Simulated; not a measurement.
Structure: a 6-atom cell of KSnSb started from a crystallographic database, at its r2SCAN minimum. K has 4 Sb at 3.56–4.06 Å and 3 Sn at 3.68 Å; Sn has 3 Sb at 2.92 Å and 3 K at 3.68 Å; Sb has 3 Sn at 2.92 Å and 4 K at 3.56–4.06 Å.

Space group P6_3mc (No. 186). a = 4.416 Å, b = 4.416 Å, c = 13.095 Å, α = 90.00°, β = 90.00°, γ = 120.00°
```csv
atom,site,symmetry,x,y,z
K,2b,3m.,0.3333,0.6667,0.7022
Sn,2a,3m.,0.0000,0.0000,0.0000
Sb,2b,3m.,0.3333,0.6667,0.3919
```

3 runs of a plane-wave code on this cell differ in the functional (and in the settings that go with it). Levels are in eV from each run's valence top; v1 is the last filled band, c1 the first empty one.

Run A, mean stress 0.0 GPa (compression positive):
```
point     v4     v3     v2     v1    c1    c2
    Γ  -0.79  -0.72  -0.72  -0.03  0.54  1.07
    M  -2.11  -2.07  -1.64  -1.63  0.91  1.18
    K  -2.29  -2.29  -1.89  -1.76  1.37  1.37
    A  -0.76  -0.76  -0.76  -0.76  0.95  0.95
```

Run B, mean stress -1.8 GPa (compression positive):
```
point     v4     v3     v2     v1    c1    c2
    Γ  -0.72  -0.65  -0.65  -0.20  0.22  0.69
    M  -1.98  -1.93  -1.59  -1.58  0.63  0.89
    K  -2.17  -2.17  -1.81  -1.68  1.12  1.12
    A  -0.69  -0.69  -0.69  -0.69  0.59  0.59
```

Run C, mean stress -0.1 GPa (compression positive):
```
point     v4     v3     v2     v1    c1    c2
    Γ  -0.80  -0.73  -0.73  -0.02  0.67  1.28
    M  -2.19  -2.15  -1.73  -1.71  1.09  1.38
    K  -2.43  -2.43  -1.99  -1.83  1.60  1.60
    A  -0.77  -0.77  -0.77  -0.77  1.14  1.14
```

Question: Match the runs to LDA, r2SCAN, HSE06.

Answer: A is r2SCAN, B is LDA, C is HSE06. In order of the gap: LDA 0.22, r2SCAN 0.54, HSE06 0.67 eV.

The values are computed, spin-unpolarised, and not measurements.

No spin-orbit coupling is included; it can move band edges with weight on the heavy atoms by tenths of an eV.

The program warns that its thresholds are loose for a hybrid's stress.

The meshes of the hybrids are coarse, so their gaps aren't converged to the digits shown.

Cost: 6 timed runs behind this (inputs of 6 atoms) took 5.4 s to 1.8 min of wall time each (median 18 s), on 2 threads of AMD EPYC 7R13 (Zen 3), plus one NVIDIA H100 GPU for one of the runs. Among them: LDA single point, 5.4 s on 2 threads; r2SCAN single point, 11 s on 2 threads; r2SCAN relaxation, 36 s on 2 threads; HSE06 single point, 1.8 min on one NVIDIA H100 GPU, with 2 threads. The times give a sense of scale, and aren't a controlled comparison. The hosts were shared, and the program was a development build.
